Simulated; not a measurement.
# LaNi3 (R-3m): the equilibrium volume, part 2 of 2

Aim: the volume at which the pressure of LaNi3 (R-3m) vanishes.

DFT PBE, scalar-relativistic, plane waves, PAW. Earlier steps stand in the parts before.

### Step 3. Full relaxation (PBE, 6×6×6 mesh)

input.yaml reads:

```yaml
crystal:
  lattice:
    - [2.55144729, 1.47307878, 8.3643663]
    - [-2.55144729, 1.47307878, 8.3643663]
    - [0.0, -2.94615756, 8.3643663]
  atoms:
    - { symbol: La, position: [0.143, 0.143, 0.143] }
    - { symbol: La, position: [0.857, 0.857, 0.857] }
    - { symbol: La, position: [0.0, 0.0, 0.0] }
    - { symbol: Ni, position: [0.5, 0.5, 0.5] }
    - { symbol: Ni, position: [0.3333, 0.3333, 0.3333] }
    - { symbol: Ni, position: [0.6667, 0.6667, 0.6667] }
    - { symbol: Ni, position: [0.5833, 0.0833, 0.5833] }
    - { symbol: Ni, position: [0.5833, 0.5833, 0.0833] }
    - { symbol: Ni, position: [0.0833, 0.5833, 0.5833] }
    - { symbol: Ni, position: [0.4167, 0.9167, 0.4167] }
    - { symbol: Ni, position: [0.9167, 0.4167, 0.4167] }
    - { symbol: Ni, position: [0.4167, 0.4167, 0.9167] }
basis:
  ecutwfc: 420
kpoints:
  mp_grid: { grid: [6, 6, 6] }
hamiltonian:
  xc: pbe
scf:
  occupations: { method: gaussian, width: 0.1 }
output:
  forces: true
  stress: true
  eigenvalues: true
relax:
  adjacent_minimum: "off"
  f_tol: 0.05
  max_steps: 80
  cell: { stress_tol: 0.5 }
```

Launch:

```console
$ dft run input.yaml --threads 8 --pin off --max-ram 14336MiB --backend cpu --events-out ev --progress --plain --runs-dir out
```

The program printed:

```text
Warning: RAYON_NUM_THREADS=8 ignored (pool sized by the plan → 8); use --threads N
basis.fft_grid_basis auto: the FFT boxes are laid along the combinations [[1, 0, -1], [0, 1, -1], [0, 0, 1]] of the cell's own vectors, 5.103, 5.103 and 8.868 Å long. The dense box has 36×36×60 points. Along the cell's own vectors, as sized, it would have 60×60×60, 2.78 times as many. Of the 12 symmetry operations that the crystal satisfies within crystal.symmetry.tolerance (time reversal apart; of a slab, those that keep its plane) the dense box along the cell's own vectors carries 12, and the one as laid loses 8 of those. basis.fft_grid_basis: typed keeps the cell's own vectors: state it where this run's energies or levels are differenced outside the engine with another run's, or held beside a run that keeps those vectors.
Engine: dft, aarch64-unknown-linux-gnu
Pseudopotentials: kind: paw
Pseudopotential: La, paw, valence charge 11, recommended cutoff 420 eV (normal), La.paw
Pseudopotential: Ni, paw, valence charge 18, recommended cutoff 420 eV (normal), Ni.paw
Functional definition: PBE
  parameter kappa = 0.804
  parameter beta = 0.06672455060314922
  exchange = pbe_x(kappa = kappa, mu = beta*pi^2/3)
  correlation = pbe_c(beta = beta)
Crystal: 12 atoms, lattice volume = 188.624 Å³
Basis set: ecut = 420 eV, 3687 PW (Γ), FFT grids on a1−a3, a2−a3, a3, exchange–correlation on 72×72×120 points (8 copies of the dense FFT grid, shifted against one another)
Bands: 117, of which v1, the nominal top of the filled ones, is band 98 counted from 1 (97 counted from 0)
Symmetry: 12 space group operations
Space group: R-3m (ITA 166), of the structure as read, at distance tolerance 5.7e-5 Å
k-points: 32 of 216
Non-local potential: La, projectors of the file, l = 0: 3, l = 1: 2, l = 2: 2, l = 3: 3
Non-local potential: Ni, projectors of the file, l = 0: 3, l = 1: 2, l = 2: 3, l = 3: 1
PAW form: soft (Blöchl's): semilocal exchange-correlation on the pseudo side does not see the compensation charge
PAW one-centre angular grid: La, 590 points (default); XC on 64 Gauss nodes
PAW one-centre angular grid: Ni, 590 points (default); XC on 64 Gauss nodes
Initial density: superposition of atomic densities (neutral atoms: chi_scale 0, normalization atom), corrected by the library's trained network
Initial wavefunctions: pseudopotential atomic-orbital guess
Functional: x = pbe(κ = 0.804, μ = 0.2195149727645171), c = pbe(β = 0.06672455060314922)
SCF iter   1: F=—  HF=-71311.464026 eV  |F-HF|=—  |Δ(HF+E_count)|=         —  Δρ=1.40e-2  dr2=5.71e-1  ethr=1.77e-3  ⟨swp⟩=5.7  Hψ=13656  notcnv=0
preconditioner: auto → Kerker (q_TF=auto, 2.743 Å⁻¹)  [metal: Δε(μ)=0.044 eV  Ē_g=5.922 eV  σ=0.100 eV  W_gap=0.24  n_scr=60 (ndim 8)  ℏωp=29.2 eV  f_vac=0.000  D(μ)=9.29/eV (n_scr^D=90)]
SCF iter   2: F=—  HF=-71311.438502 eV  |F-HF|=—  |Δ(HF+E_count)|=   2.55e-2  Δρ=4.20e-3  dr2=1.15e-1  ethr=2.93e-4  ⟨swp⟩=2.0  Hψ=5487  notcnv=0  defer=6
SCF iter   3: F=—  HF=-71311.432152 eV  |F-HF|=—  |Δ(HF+E_count)|=   6.35e-3  Δρ=1.46e-3  dr2=2.12e-2  ethr=5.89e-5  ⟨swp⟩=1.4  Hψ=3535  notcnv=0  defer=6
SCF iter   4: F=—  HF=-71311.430786 eV  |F-HF|=—  |Δ(HF+E_count)|=   1.37e-3  Δρ=5.41e-4  dr2=8.96e-4  ethr=1.09e-5  ⟨swp⟩=1.9  Hψ=4371  notcnv=0  defer=6
SCF iter   5: F=—  HF=-71311.430663 eV  |F-HF|=—  |Δ(HF+E_count)|=   1.23e-4  Δρ=2.05e-4  dr2=6.51e-5  ethr=4.60e-7  ⟨swp⟩=2.0  Hψ=5803  notcnv=0  defer=6
SCF iter   6: F=—  HF=-71311.430598 eV  |F-HF|=—  |Δ(HF+E_count)|=   6.57e-5  Δρ=1.05e-4  dr2=2.09e-5  ethr=3.34e-8  ⟨swp⟩=2.0  Hψ=6681  notcnv=0  defer=224
SCF iter   7: F=—  HF=-71311.430597 eV  |F-HF|=—  |Δ(HF+E_count)|=   8.71e-7  Δρ=1.89e-5  dr2=5.56e-7  ethr=1.07e-8  ⟨swp⟩=2.0  Hψ=4923  notcnv=0  defer=234
SCF iter   8: F=-71311.430597 eV  HF=-71311.430597 eV  |F-HF|=3.47e-8  |Δ(HF+E_count)|=   2.83e-8  Δρ=5.86e-6  dr2=6.31e-8  ethr=5.13e-11  ⟨swp⟩=11.3  Hψ=17820  notcnv=0
SCF 1 converged in 8 iterations: F = -71311.430597 eV  dr2 = 6.31e-8
relax step   1: F+E_penalty+E_count = -71311.43059657 eV  Δ(F+E_penalty+E_count) = +0.000e0 eV  max|allowed force component| = 6.901e-1 eV/Å  Δτ_max = 0.0000 Å  P = -2.110 GPa  Ω = 188.624 Å³  (8 SCF iters, dr2 threshold 1.00e-7 eV, accepted)
[... 15 lines left out ...]
relax step   2: F+E_penalty+E_count = -71311.56208869 eV  Δ(F+E_penalty+E_count) = -1.315e-1 eV  max|allowed force component| = 4.704e-1 eV/Å  Δτ_max = 0.1950 Å  P = -0.576 GPa  Ω = 186.278 Å³  energy of the carried Pulay correction = +4.008e-4 eV  (8 SCF iters, dr2 threshold 1.20e-6 eV, accepted)
[... 13 lines left out ...]
relax step   3: F+E_penalty+E_count = -71311.61522925 eV  Δ(F+E_penalty+E_count) = -5.314e-2 eV  max|allowed force component| = 1.171e-1 eV/Å  Δτ_max = 0.0632 Å  P = -0.190 GPa  Ω = 185.552 Å³  energy of the carried Pulay correction = +5.259e-4 eV  (8 SCF iters, dr2 threshold 1.20e-6 eV, accepted)
[... 10 lines left out ...]
relax step   4: F+E_penalty+E_count = -71311.62373367 eV  Δ(F+E_penalty+E_count) = -8.504e-3 eV  max|allowed force component| = 7.752e-3 eV/Å  Δτ_max = 0.0210 Å  P = -0.155 GPa  Ω = 185.681 Å³  energy of the carried Pulay correction = +5.036e-4 eV  (6 SCF iters, dr2 threshold 8.57e-7 eV, accepted)
[... 13 lines left out ...]
relax step   5: F+E_penalty+E_count = -71311.62317961 eV  Δ(F+E_penalty+E_count) = +5.541e-4 eV  max|allowed force component| = 7.707e-3 eV/Å  Δτ_max = 0.0000 Å  P = -0.148 GPa  Ω = 185.681 Å³  stress off target by 2.03e-1 GPa  SCF on the basis re-selected at this cell (its energy is not comparable with the rows above)  (6 SCF iters)
basis re-selected at this cell: Δ(F+E_penalty+E_count) = +5.541e-4 eV, ΔP = +0.007 GPa vs the last step (what re-selecting the basis moved, of the pressure what is left beyond the Pulay correction that the steps carried, after the strain that the cell walked since its last selection, with what the two solves' SCF thresholds leave and, on support functions, any second-order correction that the steps lacked; it is no measure of the basis error at this ecutwfc). This SCF's stress stands 2.03e-1 GPa from its target on what of the cell is left free (relax.cell.stress_tol is 5.00e-1 GPa) and its largest allowed force component is 7.71e-3 eV/Å (relax.f_tol is 5.00e-2 eV/Å): within both
SCF converged after 6 iterations
Free energy (F): -71311.623180 eV
Harris-Foulkes:  -71311.623180 eV  (|F-HF|=2.91e-11)
Internal energy: -71311.565951 eV  (E = F + TS)
E sigma→0 (E₀):  -71311.594565 eV
Entropy (-TS):   -0.057228 eV (-4.769 meV/atom)
Fermi energy:    16.164699 eV
--- Per-component energies (eV) ---
  E_band       = -2780.936026
  E_kinetic    = 3140.098116
  E_local      = -40135.515582  (includes V_loc(G=0)·N_el)
  E_nonlocal   = 6024.551926
  E_hartree    = 17288.788134
  E_xc         = -1183.899746
  E_vxc        = -1430.410277  (∫ρ·V_xc dr)
  E_paw        = -30938.187823  (= ΣΔE_a)
  E_vpaw       = -4957.242784  (= ΣTr[D̂ρ^β])
  E_aug_tail   = 0.004495  (compensation charges beyond the density's cutoff)
  E_ewald      = -25507.405470
  E_smearing   = -0.057228  (= −TS)
  E_closure    = -0.000000  (closes the sum)
  Σ components = -71311.623180   (vs F -71311.623180, Δ=0.00e0)
--- Forces (eV/Å), atoms counted from 1 ---
  atom   1  La     0.00000000     0.00000000    -0.00145882
  atom   2  La    -0.00000000    -0.00000000     0.00145882
  atom   3  La     0.00000000     0.00000000    -0.00000000
  atom   4  Ni    -0.00000000     0.00000000     0.00000000
  atom   5  Ni     0.00000000     0.00000000    -0.00770694
  atom   6  Ni    -0.00000000     0.00000000     0.00770694
  atom   7  Ni     0.00248450    -0.00143443     0.00270054
  atom   8  Ni    -0.00000000     0.00286886     0.00270054
  atom   9  Ni    -0.00248450    -0.00143443     0.00270054
  atom  10  Ni    -0.00248450     0.00143443    -0.00270054
  atom  11  Ni     0.00248450     0.00143443    -0.00270054
  atom  12  Ni     0.00000000    -0.00286886    -0.00270054
  max |Σ_I F_I| component: 3.04e-18 eV/Å
--- Stress (GPa, compression-positive) ---
       -0.121248      -0.000000      -0.000000
       -0.000000      -0.121248       0.000000
       -0.000000       0.000000      -0.202594
  P = ⅓ Tr σ = -0.1484 GPa (-1.484 kbar)
--- Band table (eV; the first three rows and the last of 32) ---
  k-point 0: bands = ["-86.7267", "-86.7238", "-86.7189", "-86.7102", "-86.7102", "-86.7102", "-86.7102", "-86.5135", "-86.5123", "-47.2260", "-47.2253", "-47.1569", "-47.1528", "-47.1528", "-47.1495", "-47.1495", "-47.1235", "-47.1195", "-47.1195", "-47.1077", "-47.1077", "-47.1054", "-47.0932", "-47.0932", "-47.0778", "-47.0778", "-47.0644", "-47.0644", "-47.0634", "-47.0634", "-47.0147", "-46.9959", "-46.8664", "-46.8664", "-46.8578", "-46.8578", "-16.0529", "-15.6569", "-15.5900", "-0.3560", "-0.3560", "-0.2422", "0.0578", "0.4452", "0.4452", "0.7168", "0.7168", "0.8404", "9.2360", "11.1810", "11.9492", "12.7138", "12.7138", "12.7456", "12.7606", "12.7690", "12.7690", "13.1028", "13.4883", "13.4883", "13.7207", "13.7207", "13.7224", "13.8311", "14.0585", "14.0585", "14.0797", "14.1383", "14.1383", "14.2885", "14.2885", "14.6155", "14.6155", "14.7032", "14.7172", "14.7172", "14.8894", "15.0153", "15.0714", "15.0714", "15.0803", "15.0803", "15.1539", "15.1896", "15.1896", "15.2181", "15.3039", "15.3039", "15.4813", "15.4813", "15.6042", "15.6042", "15.9009", "15.9009", "16.1970", "16.1970", "16.2689", "16.4183", "16.4650", "16.4650", "16.6096", "16.6096", "16.6767", "17.0019", "17.0019", "17.7281", "17.7281", "18.0728", "18.2285", "18.2285", "18.7936", "18.7954", "18.7964", "18.7964", "18.8445", "18.9413", "18.9413"]
[... 3 lines left out ...]
--- Relaxed structure (4 steps of the walk, 4 accepted, 1 SCFs on fresh bases) ---
  F+E_penalty+E_count = -71311.62317961 eV   max|allowed force component| = 7.707e-3 eV/Å   (the final SCF, on the basis selected at the relaxed cell)
  cell:  # Å, volume = 185.6813 Å³
    - [2.52960624205241, 1.4604688447927163, 8.376676653166392]
    - [-2.52960624205241, 1.4604688447927163, 8.376676653166392]
    - [2.364938900779996e-34, -2.9209376895854327, 8.376676653166392]
  atoms:
    - { symbol: La, position: [0.13803137960213432, 0.13803137960213432, 0.13803137960213432] }
    - { symbol: La, position: [0.8619686203978655, 0.8619686203978655, 0.8619686203978655] }
    - { symbol: La, position: [-2.304383212943602e-19, -2.3043832129436e-19, -2.304383212943601e-19] }
    - { symbol: Ni, position: [0.5, 0.5, 0.5] }
    - { symbol: Ni, position: [0.3323002866254754, 0.3323002866254754, 0.3323002866254754] }
    - { symbol: Ni, position: [0.6676997133745244, 0.6676997133745244, 0.6676997133745244] }
    - { symbol: Ni, position: [0.5797011814659232, 0.08227146353679565, 0.5797011814659232] }
    - { symbol: Ni, position: [0.5797011814659232, 0.5797011814659232, 0.08227146353679565] }
    - { symbol: Ni, position: [0.08227146353679565, 0.5797011814659232, 0.5797011814659232] }
    - { symbol: Ni, position: [0.42029881853407675, 0.9177285364632042, 0.4202988185340768] }
    - { symbol: Ni, position: [0.9177285364632042, 0.42029881853407675, 0.4202988185340768] }
    - { symbol: Ni, position: [0.4202988185340768, 0.4202988185340768, 0.9177285364632042] }
```

Run time: 34 s. Hardware: 8 threads of Arm Neoverse V2, shared host; peak memory 1.5 GiB.

How the relaxation went:

```tsv
step	energy from step 1 (meV/atom)	largest force component (eV/Å)	pressure (GPa)	volume (Å³/atom)
1	0.0	0.690	-2.11	15.719
2	-11.0	0.470	-0.58	15.523
3	-15.4	0.117	-0.19	15.463
4	-16.1	0.008	-0.15	15.473
5	-16.0	0.008	-0.15	15.473
```

Step 1 is the start. Step 5 repeats the geometry before it on a plane-wave basis chosen anew for the final cell, which leaves the energy as it was. The run keeps the 12 symmetry operations that it found, so it can't reach a distortion that breaks them.

This gives: volume 15.473 Å³/atom, pressure -0.15 GPa, metallic.

### Step 4. Relaxing cell and atoms

input.yaml reads:

```yaml
crystal:
  lattice:
    - [2.5296062421, 1.4604688448, 8.3766766532]
    - [-2.5296062421, 1.4604688448, 8.3766766532]
    - [0.0, -2.9209376896, 8.3766766532]
  atoms:
    - { symbol: La, position: [0.1380313796, 0.1380313796, 0.1380313796] }
    - { symbol: La, position: [0.8619686204, 0.8619686204, 0.8619686204] }
    - { symbol: La, position: [0.0, 0.0, 0.0] }
    - { symbol: Ni, position: [0.5, 0.5, 0.5] }
    - { symbol: Ni, position: [0.3323002866, 0.3323002866, 0.3323002866] }
    - { symbol: Ni, position: [0.6676997134, 0.6676997134, 0.6676997134] }
    - { symbol: Ni, position: [0.5797011815, 0.0822714635, 0.5797011815] }
    - { symbol: Ni, position: [0.5797011815, 0.5797011815, 0.0822714635] }
    - { symbol: Ni, position: [0.0822714635, 0.5797011815, 0.5797011815] }
    - { symbol: Ni, position: [0.4202988185, 0.9177285365, 0.4202988185] }
    - { symbol: Ni, position: [0.9177285365, 0.4202988185, 0.4202988185] }
    - { symbol: Ni, position: [0.4202988185, 0.4202988185, 0.9177285365] }
basis:
  ecutwfc: 420
kpoints:
  mp_grid: { grid: [9, 9, 9] }
hamiltonian:
  xc: pbe
scf:
  occupations: { method: gaussian, width: 0.05 }
output:
  forces: true
  stress: true
  eigenvalues: true
  write_density: true
  write_potential: true
  elf: true
  volumetric_format: npy
relax:
  adjacent_minimum: "off"
  f_tol: 0.005
  max_steps: 80
  cell: { stress_tol: 0.05 }
```

Launch:

```console
$ dft run input.yaml --threads 8 --pin off --max-ram 14336MiB --backend cpu --events-out ev --progress --plain --runs-dir out
```

The program printed, cut to the lines that bear on the results:

```text
Warning: RAYON_NUM_THREADS=8 ignored (pool sized by the plan → 8); use --threads N
[...]
[... 4 set-up lines as earlier in the session ...]
[...]
Crystal: 12 atoms, lattice volume = 185.681 Å³
Basis set: ecut = 420 eV, 3645 PW (Γ), FFT grids on a1−a2, a2, −a2+a3, exchange–correlation on 72×120×72 points (8 copies of the dense FFT grid, shifted against one another)
Bands: 117, of which v1, the nominal top of the filled ones, is band 98 counted from 1 (97 counted from 0)
[... 2 set-up lines as earlier in the session ...]
k-points: 85 of 729
[...]
  atoms:
    - { symbol: La, position: [0.13805295470528647, 0.13805295470528647, 0.13805295470528647] }
    - { symbol: La, position: [0.8619470452947137, 0.8619470452947137, 0.8619470452947137] }
    - { symbol: La, position: [6.237938768629237e-22, 4.0056204650581144e-22, 1.6721245778197422e-21] }
    - { symbol: Ni, position: [0.5, 0.5, 0.5] }
    - { symbol: Ni, position: [0.3322361493974411, 0.3322361493974411, 0.3322361493974411] }
    - { symbol: Ni, position: [0.6677638506025588, 0.6677638506025588, 0.6677638506025588] }
    - { symbol: Ni, position: [0.5798003163776261, 0.0824094069228975, 0.5798003163776262] }
    - { symbol: Ni, position: [0.5798003163776262, 0.5798003163776262, 0.08240940692289744] }
    - { symbol: Ni, position: [0.0824094069228975, 0.5798003163776261, 0.5798003163776262] }
    - { symbol: Ni, position: [0.4201996836223741, 0.9175905930771027, 0.42019968362237403] }
    - { symbol: Ni, position: [0.9175905930771027, 0.4201996836223741, 0.42019968362237403] }
    - { symbol: Ni, position: [0.42019968362237403, 0.42019968362237403, 0.9175905930771027] }
```

Wall time 1.9 min (8 threads of Arm Neoverse V2, shared host); peak memory 2.1 GiB.

Relaxation path:

```tsv
step	energy from step 1 (meV/atom)	largest force component (eV/Å)	pressure (GPa)	volume (Å³/atom)
1	0.0	0.012	-0.15	15.473
2	0.0	0.008	0.02	15.448
3	0.0	0.005	0.02	15.448
4	0.0	0.003	-0.02	15.453
5	0.0	0.003	-0.02	15.453
```

Step 1 is the start. Step 5 repeats the geometry before it on a plane-wave basis chosen anew for the final cell, which leaves the energy as it was. The run keeps the 12 symmetry operations that it found, so it can't reach a distortion that breaks them.

Read off: volume 15.453 Å³/atom, pressure -0.02 GPa, a metal on this mesh.

### Step 5. The volume search in one table

```tsv
step	level	mesh	relaxed	volume (Å³/atom)	pressure (GPa)
2	PBE	6×6×6	nothing	15.719	-2.11
3	PBE	6×6×6	all	15.473	-0.15
4	PBE	9×9×9	all	15.453	-0.02
```

How the cell compares, before and after:

| cell as typed | before | after | change |
| --- | --- | --- | --- |
| a (Å) | 8.868 | 8.868 | 0 % |
| b (Å) | 8.868 | 8.868 | 0 % |
| c (Å) | 8.868 | 8.868 | 0 % |
| α (°) | 33.44 | 33.13 | -0.31° |
| β (°) | 33.44 | 33.13 | -0.31° |
| γ (°) | 33.44 | 33.13 | -0.31° |
| volume (Å³/atom) | 15.719 | 15.453 | -1.7 % |
| shortest distance (Å) | 2.551 | 2.480 | -2.8 % |
| space group | R-3m | R-3m | same |

### Step 6. Summary of results

What follows sums up all 2 parts. Changes of volume or cell count from the first structure of part 1.

| quantity | value |
| --- | --- |
| volume | 15.453 Å³/atom |
| pressure | -0.02 GPa |
| conventional cell | a = 5.057 Å, b = 5.057 Å, c = 25.122 Å, α = 90.00°, β = 90.00°, γ = 120.00° |
| gap on the mesh | none (metal) |

What this shows: From the first run shown, the volume went from 15.72 to 15.45 Å³/atom (-1.7 %) in 3 runs, where the pressure is zero within 0.02 GPa. Spin polarisation wasn't allowed in this run.
